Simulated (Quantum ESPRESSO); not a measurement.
Input of a Quantum ESPRESSO 7.5 run:

Contents of pw.in:

```
&CONTROL
  calculation = 'scf'
  prefix = 'pwscf'
  outdir = './tmp'
  pseudo_dir = './pseudo'
  tprnfor = .true.
  disk_io = 'low'
/
&SYSTEM
  ibrav = 0
  celldm(1) = 8
  nat = 5
  ntyp = 3
  ecutwfc = 70
  nbnd = 35
  input_dft = 'pbesol'
  occupations = 'smearing'
  smearing = 'fd'
  degauss = 0.00367493
/
&ELECTRONS
  conv_thr = 5d-09
  electron_maxstep = 150
  mixing_beta = 0.3
  mixing_mode = 'local-TF'
/
ATOMIC_SPECIES
In   114.8180 In_ONCV_PBE-1.2.upf
Se    78.9710 Se_ONCV_PBE-1.2.upf
Nb    92.9064 Nb_ONCV_PBE-1.2.upf
CELL_PARAMETERS alat
  0.8172634717670   0.0000000000000   0.0000000000000
 -0.4086317358716   0.7077709281420   0.0000000000000
  0.0000000000000   0.0000000000000   5.7418312450854
ATOMIC_POSITIONS crystal
In     0.6666666700    0.3333333400    0.3085458569
Se     0.6666666700    0.3333333400    0.4314485039
Nb     0.0000000000    0.0000000000    0.5000000000
Se     0.6666666700    0.3333333400    0.5685514961
In     0.6666666700    0.3333333400    0.6914541431
K_POINTS automatic
9 9 1 0 0 0
```

pp_density.in

```
&INPUTPP
  prefix = 'pwscf'
  outdir = './tmp'
  filplot = 'density.dat'
  plot_num = 0
/
&PLOT
  nfile = 1
  filepp(1) = 'density.dat'
  iflag = 3
  output_format = 6
  fileout = 'density.cube'
/
```

pp_potential.in

```
&INPUTPP
  prefix = 'pwscf'
  outdir = './tmp'
  filplot = 'potential.dat'
  plot_num = 11
/
&PLOT
  nfile = 1
  filepp(1) = 'potential.dat'
  iflag = 3
  output_format = 6
  fileout = 'potential.cube'
/
```

Contents of pp_elf.in:

```
&INPUTPP
  prefix = 'pwscf'
  outdir = './tmp'
  filplot = 'elf.dat'
  plot_num = 8
/
&PLOT
  nfile = 1
  filepp(1) = 'elf.dat'
  iflag = 3
  output_format = 6
  fileout = 'elf.cube'
/
```

Potentials or basis: SG15 PBE 1.2.

Command:

```bash
$ OMP_NUM_THREADS=1 mpirun -n 2 pw.x -nk 2 -in pw.in > pw.out
$ OMP_NUM_THREADS=1 mpirun -n 1 pp.x -in pp_density.in > pp_density.out
$ OMP_NUM_THREADS=1 mpirun -n 1 pp.x -in pp_potential.in > pp_potential.out
$ OMP_NUM_THREADS=1 mpirun -n 1 pp.x -in pp_elf.in > pp_elf.out
```

**Question.** Predict the work function of the upper face.

**Answer.** 3.60 eV.

**Question.** Estimate the work function of the lower face.

**Answer.** 3.60 eV.

**Question.** What does it give for the band gap on the k mesh?

**Answer.** None (metal or under the smearing width).

**Question.** Predict the largest force.

**Answer.** 0.341 eV/Å.

Forces on the atoms (eV/Å):
```
In   0.000  0.000  0.341
Se   0.000  0.000 -0.114
Nb   0.000  0.000  0.000
Se   0.000  0.000  0.114
In   0.000  0.000 -0.341
```

Caveat: the potentials were made for another functional, which shifts forces and pressure.

Cost: the Quantum ESPRESSO run behind this took 1.8 min on 2 MPI ranks of Arm Neoverse V2. The host was shared, so the time is rough.
